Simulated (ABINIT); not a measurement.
The system is SbAs.

```xyz
2
Lattice="2.0327 1.1736 3.7166 -2.0327 1.1736 3.7166 0.0000 -2.3472 3.7166" Properties=species:S:1:pos:R:3 pbc="T T T"
Sb    0.0000    0.0000    8.5954
As    0.0000    0.0000    2.5544
```

The cell is a database's computed one.

```yaml
Program: ABINIT 10.8.3 (patched build)
Task: relaxation of cell and atoms
Functional: PBEsol
Potentials_or_basis: PseudoDojo NC SR PBEsol v0.4.1 standard
Cutoff: 1143 eV
k_mesh: 6 × 6 × 6
Occupations: fermi-dirac, width 0.05 eV
Spin: no spin polarisation
```

At the start: pressure -1.8 GPa; volume 26.60 Å³/atom.

Question: How do energy, volume and symmetry change on relaxing?

Answer: Over 11 steps the energy falls by 12.7 meV/atom and the volume is 25.19 Å³/atom (-5.3 %); space group R3m (No. 160, to 0.05 Å).

The path:
```
step  energy change (eV)  largest force (eV/Å)  pressure (GPa)  volume (Å³)
   1              0.0000                0.0660           -1.76        53.20
   2             -0.0033                0.0914           -1.48        52.91
   3             -0.0140                0.2316            0.47        51.07
   4             -0.0155                0.2114            0.49        50.95
   5             -0.0243                0.0248            0.23        50.23
   6             -0.0245                0.0443            0.05        50.32
   7             -0.0248                0.0521           -0.06        50.37
   8             -0.0251                0.0439           -0.14        50.42
   9             -0.0253                0.0204           -0.10        50.42
  10             -0.0253                0.0033           -0.03        50.39
  11             -0.0253                0.0000            0.00        50.38
```

Final structure:
```cif
data_structure
_symmetry_space_group_name_H-M 'P 1'
_symmetry_Int_Tables_number 1
_cell_length_a 4.2434
_cell_length_b 4.2434
_cell_length_c 4.2434
_cell_angle_alpha 57.068
_cell_angle_beta 57.068
_cell_angle_gamma 57.068
_cell_volume 50.38
loop_
_atom_site_label
_atom_site_type_symbol
_atom_site_fract_x
_atom_site_fract_y
_atom_site_fract_z
_atom_site_occupancy
Sb1 Sb 0.76745 0.76745 0.76745 1
As1 As 0.23256 0.23256 0.23256 1
```

Cost: the PBEsol cell relaxation behind this (2 atoms in its input) took 7.8 min on 4 MPI ranks of Arm Neoverse V1. Command: `mpirun --bind-to none -np 4 abinit run.abi > log 2>&1`. The host was shared with other jobs.
